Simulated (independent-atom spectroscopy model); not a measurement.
# Characterising Li3Sb on paper

Aim: from the formula and density of Li3Sb, work out its electron mean free paths, its thin-foil X-ray spectrum, its X-ray refractive index and its attenuation of X-rays.

The numbers are computed with independent-atom spectroscopy model (version 2): independent atoms, textbook formulas over atomic cross sections; no chemical shifts or fine structure; level and line energies, yields and scattering factors come from tables.

**1. What is given**

| Property | Result |
| --- | --- |
| formula | Li3Sb |
| density | 2.978 g/cm³ (from a deposited cell) |
| molar mass | 142.58 g/mol |
| atoms per volume | 50.3 per nm³ |

| element | atoms (%) | mass (%) |
| --- | --- | --- |
| Li | 75.0 | 14.6 |
| Sb | 25.0 | 85.4 |

**2. How far electrons travel**

Model: electron mean free paths: inelastic by TPP-2M with the stated gap parameter, elastic and transport from Dirac partial-wave cross sections of free atoms, attenuation length as the inelastic path times 1 - 0.738 albedo.

Input values:

```json
{
  "elements": ["Li", "Sb"],
  "counts": [3, 1],
  "density": 2.978,
  "electron_energy": [108.0, 173.0, 500.0, 700.0, 1200.0, 1400.0, 2000.0, 8000.0],
  "valence_electrons": 8,
  "tpp_gap_parameter": 0.0
}
```

Units: density in g/cm³, electron_energy in eV, tpp_gap_parameter in eV.

The script writes no log. Its result record:

```text
status: converged
inelastic [nm]: [0.60305, 0.78087, 1.597, 2.0526, 3.1158, 3.5209, 4.6905, 14.894]
elastic [nm]: [0.6726, 0.82387, 1.4474, 1.7823, 2.4785, 2.7198, 3.3727, 8.0805]
transport [nm]: [1.9451, 2.9149, 6.4243, 8.9217, 16.405, 19.733, 30.958, 221.69]
albedo: [0.23667, 0.21129, 0.19909, 0.18703, 0.15962, 0.15141, 0.13157, 0.062957]
attenuation_length [nm]: [0.49772, 0.65911, 1.3623, 1.7692, 2.7488, 3.1275, 4.235, 14.202]
plasmon_energy [eV]: 11.773
```

| energy (eV) | inelastic (nm) | elastic (nm) | transport (nm) | 3 × attenuation length (nm) |
| --- | --- | --- | --- | --- |
| 108.0 | 0.603 | 0.673 | 1.95 | 1.49 |
| 173.0 | 0.781 | 0.824 | 2.91 | 1.98 |
| 500.0 | 1.60 | 1.45 | 6.42 | 4.09 |
| 700.0 | 2.05 | 1.78 | 8.92 | 5.31 |
| 1200 | 3.12 | 2.48 | 16.4 | 8.25 |
| 1400 | 3.52 | 2.72 | 19.7 | 9.38 |
| 2000 | 4.69 | 3.37 | 31.0 | 12.7 |
| 8000 | 14.9 | 8.08 | 222 | 42.6 |

**3. X-ray lines from a thin foil**

Model: thin-foil X-ray emission: photons = atoms x relativistic binary-encounter-Bethe cross section (averaged denominator) with Coster-Kronig feeding x tabulated yield and branching; no absorption or detector response; main K, L (from Ca) and M (from Gd) lines over 0.5 percent, close pairs merged.

Input values:

```json
{
  "elements": ["Li", "Sb"],
  "counts": [3, 1],
  "density": 2.978,
  "beam_energy": 60.0,
  "range_end": 40
}
```

Units: density in g/cm³, beam_energy in keV, range_end in keV.

The script writes no log. Its result record:

```text
status: converged
line_element: ["Sb", "Sb", "Sb", "Sb", "Sb", "Sb", "Sb", "Sb", "Sb", "Sb", "Sb", "Sb"]
line_name: ["Ll", "Ln", "La1+2", "Lb1", "Lb3+4", "Lb6", "Lb2+15", "Lg1", "Lg2+3", "Ka2", "Ka1", "Kb1+3"]
line_energy [keV]: [3.1885, 3.4367, 3.6037, 3.8435, 3.915, 3.9802, 4.1008, 4.349, 4.5999, 26.111, 26.359, 29.71]
line_intensity [% of strongest]: [3.7584, 1.2385, 100.0, 43.346, 16.462, 0.77524, 12.619, 5.5756, 3.3438, 3.5967, 6.7072, 1.9024]
```

Spectrum (EDX), without widths or background.

```
    Sb Lℓ 3.188      3.76 #
    Sb Lη 3.437      1.24 
 Sb Lα1+2 3.604       100 ################################
   Sb Lβ1 3.844      43.3 ##############
 Sb Lβ3+4 3.915      16.5 #####
   Sb Lβ6 3.980     0.775 
Sb Lβ2+15 4.101      12.6 ####
   Sb Lγ1 4.349      5.58 ##
 Sb Lγ2+3 4.600      3.34 #
   Sb Kα2 26.11      3.60 #
   Sb Kα1 26.36      6.71 ##
 Sb Kβ1+3 29.71      1.90 #
```
(% of the strongest)

**4. Optical constants in the X-ray range**

Model: refractive index n = 1 - delta + i beta from Henke atomic scattering factors, independent atoms (rough under about 100 eV); 1/e length of the intensity, critical angle sqrt(2 delta) where beta is under 0.3 delta.

Input values:

```json
{
  "elements": ["Li", "Sb"],
  "counts": [3, 1],
  "density": 2.978,
  "photon_energy": [78.4, 91.84, 107.0, 277.0, 392.4, 559.0, 676.8, 1486.7, 9251.7, 12398.4, 20900.0]
}
```

Units: density in g/cm³, photon_energy in eV.

The script writes no log. Its result record:

```text
status: converged
delta: [0.016919, 0.028718, 0.029011, 0.0030123, 0.0013617, 0.00050373, 0.00069072, 0.00021385, 6.0879e-06, 3.3786e-06, 1.1725e-06]
beta: [0.047326, 0.034443, 0.017946, 0.00075581, 0.00036176, 0.0010472, 0.00054984, 5.9513e-05, 4.5341e-07, 1.5249e-07, 2.1471e-08]
attenuation_length [um]: [0.026591, 0.031191, 0.05138, 0.47126, 0.69503, 0.16854, 0.26513, 1.1151, 23.52, 52.185, 219.87]
critical_angle [deg]: ["-", "-", "-", 4.4472, 2.9901, "-", "-", 1.1849, 0.19993, 0.14894, 0.087738]
electron_density [1/A^3]: 0.75469
```

The same by photon energy:

| energy (eV) | λ (nm) | δ | β | β/δ | 1/e length (μm) |
| --- | --- | --- | --- | --- | --- |
| 78.400 | 15.81 | 0.0169 | 0.0473 | 2.8 | 0.0266 |
| 91.840 | 13.50 | 0.0287 | 0.0344 | 1.2 | 0.0312 |
| 107.00 | 11.59 | 0.0290 | 0.0179 | 0.62 | 0.0514 |
| 277.00 | 4.476 | 0.00301 | 7.56e-04 | 0.25 | 0.471 |
| 392.40 | 3.160 | 0.00136 | 3.62e-04 | 0.27 | 0.695 |
| 559.00 | 2.218 | 5.04e-04 | 0.00105 | 2.1 | 0.169 |
| 676.80 | 1.832 | 6.91e-04 | 5.50e-04 | 0.80 | 0.265 |
| 1486.7 | 0.8340 | 2.14e-04 | 5.95e-05 | 0.28 | 1.12 |
| 9251.7 | 0.1340 | 6.09e-06 | 4.53e-07 | 0.074 | 23.5 |
| 12398 | 0.1000 | 3.38e-06 | 1.52e-07 | 0.045 | 52.2 |
| 20900 | 0.05932 | 1.17e-06 | 2.15e-08 | 0.018 | 220 |

**5. Attenuation of hard X-rays**

Model: mass attenuation by the mixture rule over the Elam, Ravel and Sieber tables (photoabsorption, coherent and incoherent scattering); narrow-beam half-value layer.

Input values:

```json
{
  "elements": ["Li", "Sb"],
  "counts": [3, 1],
  "density": 2.978,
  "photon_energy": [3.86, 9.77, 17.48, 20, 30, 40, 100, 200, 511]
}
```

Units: density in g/cm³, photon_energy in keV.

The script writes no log. Its result record:

```text
status: converged
mass_attenuation [cm^2/g]: [296.4, 132.49, 27.84, 19.394, 6.5396, 17.327, 1.5197, 0.30418, 0.090127]
half_value_layer [mm]: [0.0078528, 0.017568, 0.083605, 0.12002, 0.35592, 0.13433, 1.5316, 7.652, 25.825]
photo_share [%]: [98.373, 98.166, 95.103, 93.971, 89.091, 97.069, 86.855, 59.357, 15.668]
coherent_share [%]: [1.6147, 1.7814, 4.5674, 5.5334, 9.2704, 2.2808, 5.698, 8.1717, 4.5942]
incoherent_share [%]: [0.012, 0.052158, 0.32923, 0.49539, 1.6388, 0.64982, 7.447, 32.472, 79.737]
```

With the share that passes 1 mm:

| energy (keV) | μ/ρ (cm²/g) | μ (1/cm) | half-value layer (mm) | through 1 mm |
| --- | --- | --- | --- | --- |
| 3.860 | 296 | 883 | 0.00785 | < 1e-13 |
| 9.770 | 132 | 395 | 0.0176 | < 1e-13 |
| 17.48 | 27.8 | 82.9 | 0.0836 | 2.5e-04 |
| 20.00 | 19.4 | 57.8 | 0.120 | 0.0031 |
| 30.00 | 6.54 | 19.5 | 0.356 | 0.14 |
| 40.00 | 17.3 | 51.6 | 0.134 | 0.0057 |
| 100.0 | 1.52 | 4.53 | 1.53 | 0.64 |
| 200.0 | 0.304 | 0.906 | 7.65 | 0.91 |
| 511.0 | 0.0901 | 0.268 | 25.8 | 0.97 |

**6. What came out**

| quantity | value |
| --- | --- |
| inelastic path at 1200 eV | 3.12 nm |
| attenuation length there | 2.75 nm |
| free-electron plasmon energy | 11.8 eV |
| strongest thin-foil line | Sb Lα1+2, 3.604 keV |
| δ, β at 20900 eV | 1.17e-06, 2.15e-08 |
| 1/e length at 20900 eV | 220 μm |
| critical angle there | 0.0877° |
| half-value layer at 3.860 and 511.0 keV | 0.00785 and 25.8 mm |

At 1200 eV, 95 % of a signal at normal exit comes from the top 8.2 nm (three attenuation lengths). Above that the inelastic path grows about as energy to the power 0.82. The strongest feature of the thin-foil spectrum is Sb Lα1+2 at 3.604 keV. With 25 % of the atoms, Sb carries 100 % of the listed signal. Li shows nothing within the model's range and threshold. An edge falls between 392.4 and 559.0 eV, where β grows with energy instead of falling. Compton scattering overtakes photoabsorption between 200.0 and 511.0 keV. μ/ρ rises across an edge between 30 and 40 keV. These are estimates from free-atom data; close to edges a real sample differs.
